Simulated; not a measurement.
**SiBr4 — quadrupolar parameters**

The cell is a COD entry (perhaps calculated rather than measured) whose atoms were relaxed with PBE, the cell held.

```
Si Br
1.0
    10.13190    0.00000    0.00000
     0.00000    6.70020    0.00000
    -2.24488    0.00000    9.98977
Si Br
4 16
Direct
  0.25140 0.57496 0.64092
  0.74860 0.07496 0.85908
  0.74860 0.42504 0.35908
  0.25140 0.92504 0.14092
  0.19252 0.88638 0.58552
  0.80748 0.38638 0.91448
  0.80748 0.11362 0.41448
  0.19252 0.61362 0.08552
  0.30269 0.41983 0.46850
  0.69731 0.91983 0.03150
  0.69731 0.58017 0.53150
  0.30269 0.08017 0.96850
  0.08068 0.42054 0.69964
  0.91932 0.92054 0.80036
  0.91932 0.57946 0.30036
  0.08068 0.07946 0.19964
  0.42874 0.57201 0.81039
  0.57126 0.07201 0.68961
  0.57126 0.42799 0.18961
  0.42874 0.92799 0.31039
```

Sites (sets of like atoms) are named by element and the number of their first atom in this list.

Method: Kohn–Sham DFT, PBE, plane waves and PAW, scalar-relativistic, 420 eV cutoff, Γ-centred 3×4×3 k-points, Fermi–Dirac smearing 0.02 eV.

Conventions: |V_zz| ≥ |V_yy| ≥ |V_xx|, η = (V_xx − V_yy)/V_zz, C_Q = eQV_zz/h.

Br-79: I = 3/2, Q = 308.7 mb. Nuclear quadrupole moments: year-2017 set (Pyykkö).

(1) Give the quadrupolar parameters of the distinct sites.

## Answers

(1) 

```csv
site,atoms (order as listed),first shell,V_zz (10²¹ V/m²),η,C_Q (MHz)
Si,"1, 2, 3, 4",4 Br at 2.21 Å,0.052,0.80,–
Br5,"5, 6, 7, 8",1 Si at 2.21 Å,50.6,0.01,377
Br9,"9, 10, 11, 12",1 Si at 2.21 Å,50.8,0.02,379
Br13,"13, 14, 15, 16",1 Si at 2.21 Å,50.3,0.02,376
Br17,"17, 18, 19, 20",1 Si at 2.21 Å,50.8,0.03,379
```

At Br5, Br9, Br13 and Br17 V_zz points along its bond to Si (within 1°) in each case.

Si has no stable isotope with a ground-state quadrupole moment in the table, so no C_Q is given.

The run behind this (20 atoms in its input) needed 7.3 min of wall time on one thread of Arm Neoverse V1, with a peak memory of 1.2 GiB. Launch command: `dft run input.yaml --threads 1 --pin off --max-ram 3072MiB --backend cpu --events-out ev --progress --plain --runs-dir out`. The host was shared, and the program was a development build.
